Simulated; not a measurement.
**Relaxing AlCr3**

Computed with DFT PBE, scalar-relativistic, plane waves, PAW. Run with 420 eV cutoff, 8×8×8 k-mesh, Gaussian smearing of 0.10 eV, collinear spin.

What was changed: 2 of 8 Cr sites taken by Al, cell and atoms relaxed.

Command:

```bash
dft run input.yaml --threads 1 --pin off --max-ram 2560MiB --backend cpu --events-out ev --progress --plain --runs-dir out
```

Input:

```yaml
crystal:
  lattice:
    - [-2.9578539747, 2.9578539747, 2.9578539747]
    - [2.9578539747, -2.9578539747, 2.9578539747]
    - [2.9578539747, 2.9578539747, -2.9578539747]
  atoms:
    - { symbol: Cr, position: [0.0, 0.0, 0.0], spin: -1.11 }
    - { symbol: Al, position: [0.5, 0.5, 0.0] }
    - { symbol: Cr, position: [0.5, 0.0, 0.5], spin: -1.11 }
    - { symbol: Cr, position: [0.0, 0.5, 0.5], spin: -1.11 }
    - { symbol: Cr, position: [0.5, 0.5, 0.5], spin: 1.11 }
    - { symbol: Cr, position: [0.0, 0.0, 0.5], spin: 1.11 }
    - { symbol: Al, position: [0.0, 0.5, 0.0] }
    - { symbol: Cr, position: [0.5, 0.0, 0.0], spin: 1.11 }
basis:
  ecutwfc: 420
kpoints:
  mp_grid: { grid: [8, 8, 8] }
hamiltonian:
  xc: pbe
scf:
  occupations: { method: gaussian, width: 0.1 }
output:
  forces: true
  stress: true
  eigenvalues: true
  populations: true
magnetization:
  spin_polarized: true
relax:
  adjacent_minimum: "off"
  f_tol: 0.015
  max_steps: 60
  cell: { stress_tol: 0.15 }
```

F is the free energy. Steps run on the plane waves of an earlier cell, but the last one, and at times one on the way, on a freshly chosen basis, so a repeated geometry can differ a little in energy.

Steps:

```tsv
step	F − F(1) (eV)	largest force component (eV/Å)	V (Å³/atom)	P (GPa)
1	0.0000	0.000	12.939	-2.38
2	-0.0132	0.000	12.777	-0.63
3	-0.0143	0.000	12.719	0.02
4	-0.0135	0.000	12.719	0.02
```

Relaxed structure:

```xyz
8
Lattice="-2.9365 2.9365 2.9365 2.9410 -2.9410 2.9455 2.9410 2.9455 -2.9410" Properties=species:S:1:pos:R:3 pbc="T T T"
Cr    0.0000    0.0000    0.0000
Al    0.0023   -0.0023    2.9410
Cr    0.0023    2.9410   -0.0023
Cr    2.9410    0.0023    0.0023
Cr    1.4728    1.4705    1.4705
Cr    1.4705    1.4728   -1.4705
Al    1.4705   -1.4705    1.4728
Cr   -1.4682    1.4682    1.4682
```

Symmetry: R-3m, No. 166, trigonal system. The conventional cell has a = 8.325 Å, b = 8.325 Å, c = 2.543 Å, α = 90.00°, β = 90.00°, γ = 120.00°. Around Cr (site symmetry 2/m) lie 6 Cr at 2.54 to 2.55 Å and 2 Al at 2.55 Å. Al (site symmetry -3m) is surrounded by 2 Al at 2.54 Å and 6 Cr at 2.55 Å.

The run converged. The run took 2.4 min on 1 thread of Intel(R) Xeon(R) Platinum 8259CL CPU @ 2.50GHz (Skylake/Cascade Lake) (shared host), peak memory 0.83 GiB.